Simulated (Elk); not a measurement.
Runs of Elk 11.2.3 (patched build) on BaTe. It takes space group Fm-3m (No. 225, cubic). The conventional cell has a = 6.820 Å, b = 6.820 Å, c = 6.820 Å, α = 90.00°, β = 90.00°, γ = 90.00°. Ba (site symmetry m-3m) is surrounded by 6 Te at 3.41 Å. Te (site symmetry m-3m) is surrounded by 6 Ba at 3.41 Å. 

```csv
task,level,potentials or basis,band path,tasks,muffin-tin radii,gmaxvr,lmaxapw,rgkmax,gap on the mesh (eV),V0 of scaled cells (Å³/atom),B0 (GPa)
band structure,PBEsol,APW+lo,G-X-W-K-G-L-U-W-L-K,"[0, 21]","Ba 2.8, Te 2.6 bohr",14,9,8,1.39,-,-
equation of state,LDA,APW+lo converged,-,-,"Ba 2.8, Te 2.6 bohr",20,10,10,-,40.48,35
single point,PBEsol,APW+lo converged,-,"[0, 33, 43, 53]","Te 2.6, Ba 2.8 bohr",20,10,10,1.39,-,-
band structure,TB-mBJ,APW+lo,G-X-W-K-G-L-U-W-L-K,"[0, 21]","Ba 2.8, Te 2.6 bohr",14,9,8,2.11,-,-
band structure,LDA,APW+lo,G-X-W-K-G-L-U-W-L-K,"[0, 21]","Ba 2.8, Te 2.6 bohr",14,9,8,(b),-,-
equation of state,PBEsol,APW+lo converged,-,-,"Te 2.6, Ba 2.8 bohr",20,10,10,-,41.83,(a)
```

Alike in all rows: no spin polarisation; cell as given; k mesh 7 × 7 × 7; smearing fermi-dirac 0.05 eV.

Question: Fill in the values left out.

Answer: (a) 32; (b) 1.36.

Caveats: spin-orbit coupling is left out, which moves the levels of the heavy elements (some runs); some core charge leaks from the spheres (some runs); an odd mesh through Γ misses points on the zone boundary, where band edges often lie (some runs); this is a model potential without an energy functional, so only levels have meaning (some runs).

A k mesh can miss the band edges, and the runs leave out spin-orbit coupling on Ba, Te.

Wall time of the runs with 2 atoms in the input: LDA band structure, 8.9 s on 4 threads; PBEsol band structure, 9.2 s on 4 threads; TB-mBJ band structure, 63 s on 4 threads; PBEsol single point (2 runs), 44 s to 3.1 min each on 4 threads; LDA equation of state, 4.5 min on 2 threads. They ran on Arm Neoverse V2. Launch command of the longest: `OMP_NUM_THREADS=2 elk`. The times give a sense of scale, and aren't a controlled comparison. The hosts were shared with other jobs, which can slow a run.
